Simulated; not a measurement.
Space group P6_3mc (No. 186). a = 4.189 Å, b = 4.189 Å, c = 6.750 Å, α = 90.00°, β = 90.00°, γ = 120.00°
| atom | site | symmetry | x | y | z |
| --- | --- | --- | --- | --- | --- |
| Li | 2b | 3m. | 0.6667 | 0.3333 | 0.8771 |
| Br | 2b | 3m. | 0.6667 | 0.3333 | 0.4979 |

Equation of state of this LiBr structure (not necessarily the ground state), with shape and atoms relaxed at each volume where symmetry leaves them free. All numbers below come from DFT PBE, scalar-relativistic, plane waves, PAW.

Settings: cutoff 420 eV, Γ-centred mesh 6×6×4 on the computed 4-atom cell, Gaussian smearing of 0.02 eV; no spin polarisation.

```
V (Å³/atom) E − E(largest V) (meV/atom) P (GPa) gap on mesh (eV)
     22.570                        15.11     3.27              5.26
     23.340                         1.93     2.25              5.17
     24.109                        -6.73     1.38              5.08
     24.879                       -11.53     0.64              4.99
     25.648                       -13.04     0.01              4.92
     26.417                       -11.75    -0.53              4.84
     27.187                        -8.06    -0.99              4.77
     28.213                         0.00    -1.51              4.69
```

Q: Fit a third-order Birch–Murnaghan equation to E(V).

A: V0 = 25.66 Å³/atom, B0 = 19 GPa, B0' = 4.2.

This wurtzite form isn't the usual stable structure of the compound.

Wall times with 4 atoms in the input, where recorded: PBE cell relaxation, 4 s on 2 threads of Intel Xeon Platinum 8559C (Emerald Rapids); PBE fixed-volume relaxation (7 runs), 4.9 to 6.4 s each on one thread (processor not recorded). Each time covers all that its run computed. Some hosts were shared, and the program was a development build.
